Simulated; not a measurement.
SO$_{2}$, one cell by several methods

```
S O
1.0
     6.07000    0.00000    0.00000
     0.00000    2.97000    3.07000
     0.00000   -2.97000    3.07000
S O
2 4
Direct
  0.00000 0.00000 0.00000
  0.50000 0.50000 0.50000
  0.14000 0.26800 0.96800
  0.86000 0.96800 0.26800
  0.36000 0.76800 0.46800
  0.64000 0.46800 0.76800
```

Atoms are numbered in the order listed.

Conventional cell: a = 6.070 Å, b = 5.940 Å, c = 6.140 Å, α = 90.00°, β = 90.00°, γ = 90.00°. S (atom 1) has 2 O at 1.43 Å as nearest neighbours. O (atom 3) has 1 S at 1.43 Å as nearest neighbours.

The geometry is COD entry 9010972, unchecked; take it as a test cell.

Levels of theory: DFT, PBE, PAW with the program's default frozen-core files, scalar-relativistic; DFT, PBE, all-electron PAW with datasets made for the crystal, scalar-relativistic; DFT, PBE, all-electron LAPW, scalar-relativistic.

For PAW: a Γ-centred 4×5×5 k mesh, Fermi–Dirac smearing of 0.01 eV, cutoff 420 eV, no spin polarisation. The crystal-made all-electron datasets (AE datasets) take a cutoff of 740 eV at this cell. LAPW targets a basis error of 0.5 meV/atom. The runs share mesh, smearing and spin set-up. Plane-wave (PAW) pressures include the program's estimate of the Pulay term.

Stress and pressure are positive in compression.

Levels count from the top of the valence band.

| quantity | PAW | AE datasets | LAPW |
| --- | --- | --- | --- |
| pressure (GPa) | 5.86 | 5.82 | 5.82 |
| stress xx (GPa) | 5.77 | 5.74 | 5.73 |
| stress yy (GPa) | 6.18 | 6.14 | 6.14 |
| stress zz (GPa) | 5.63 | 5.57 | 5.57 |
| force on S1, z (eV/Å) | -2.051 | -2.024 | -2.023 |
| force on O3, z (eV/Å) | 1.025 | 1.012 | 1.011 |
| band gap (eV) | 2.778 | 2.792 | 2.792 |
| highest filled level at Z (eV) | -0.741 | -0.734 | -0.734 |
| lowest empty level at Z (eV) | 2.933 | 2.947 | 2.947 |
| highest filled level at Γ (eV) | -0.639 | -0.637 | -0.637 |
| lowest empty level at Γ (eV) | 2.778 | 2.792 | 2.792 |
| highest filled level at E0 (eV) | -0.137 | -0.136 | -0.136 |
| lowest empty level at E0 (eV) | 3.543 | 3.559 | 3.559 |

PAW's pressure differs from the LAPW value by +0.04 GPa.

Timing: 3 timed runs behind this (inputs of 6 atoms) needed 43 s to 4.1 min of wall time each, on 2 threads (processor not recorded). The program was a development build.
